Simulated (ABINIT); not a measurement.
# SiF4 in ABINIT: convergence with k mesh

Input of the first run (k mesh 1 × 1 × 1); the others differ in this setting and in those tied to it:

The input run.abi:

```
pp_dirpath "./"
pseudos "Si.GGA_PBE-JTH.xml, F.GGA_PBE-JTH.xml"

acell 3*1.0 Angstrom
rprim
    -2.7050000000     2.7050000000     2.7050000000
     2.7050000000    -2.7050000000     2.7050000000
     5.4100000000     5.4100000000     0.0000000000
ntypat 2
znucl 14 9
natom 10
typat 1 1 2 2 2 2 2 2 2 2
xred
     0.9240857800     0.0007342500     0.9763758400
     0.4240857800     0.5007342500     0.4763758400
     0.1909785500     0.1718164400     0.1779060400
     0.6909785500     0.6718164400     0.6779060400
     0.6749785500     0.9998164400     0.0059060400
     0.1749785500     0.4998164400     0.5059060400
     0.6909785500     0.6718164400     0.3339060400
     0.1909785500     0.1718164400     0.8339060400
     0.0189785500     0.6558164400     0.0059060400
     0.5189785500     0.1558164400     0.5059060400
chkprim 0
chksymtnons 0
tolsym 1.0e-6

ecut 625.861884 eV
pawecutdg 45.0
pawxcdev 0
pawovlp -1

kptopt 1
ngkpt 1 1 1
nshiftk 1
shiftk 0.0 0.0 0.0

ixc -106131

nband 39
occopt 7
tsmear 0.05 eV

nstep 100
tolvrs 1.0e-9

iomode 3
prtwf 0
prtden 0
prteig 0
prtebands 0
prtvol 2
```

Potentials or basis: JTH PAW PBE v2.0.

Command:

```bash
$ abinit run.abi > log 2>&1
```

The cell isn't the ideal one: atoms moved 0.5 Å in one direction.

Hardware: Arm Neoverse V1 (shared host).

```
   k mesh  energy less the tightest run, at zero smearing (meV/atom)  pressure (GPa)  largest force (eV/Å)  gap on the mesh (eV)  SCF cycles  CPU time (s)
1 × 1 × 1                                                      25.17           21.67                48.483                 4.616          18            36
2 × 2 × 1                                                       2.83           21.51                48.442                 4.581          18            81
3 × 3 × 2                                                       0.02           21.46                48.425                 4.607          18           230
4 × 4 × 2                                                      -0.02           21.46                48.425                 4.588          18           300
5 × 5 × 2                                                       0.00           21.46                48.425                 4.595          18           470
6 × 6 × 3                                                       0.00           21.46                48.425                 4.588          18           900
```

Against the tightest run, the energy stays within 1 meV/atom from 3 × 3 × 2 on; the pressure stays within 0.1 GPa from 2 × 2 × 1 on; the largest force stays within 0.005 eV/Å from 3 × 3 × 2 on; the gap on the mesh stays within 0.01 eV from 4 × 4 × 2 on. Meshes of other sizes hit other points, so gaps and Fermi surfaces needn't settle smoothly. The tightest run that finished is the yardstick and may itself not be fully converged.

Caveat, for the tightest run too: the atomic spheres overlap; so large a pressure means that the cell lies far from this level's equilibrium, or that cutoff or potentials fall short; the potentials were made for another functional, which shifts forces and pressure; an odd mesh through Γ misses points on the zone boundary, where band edges often lie.
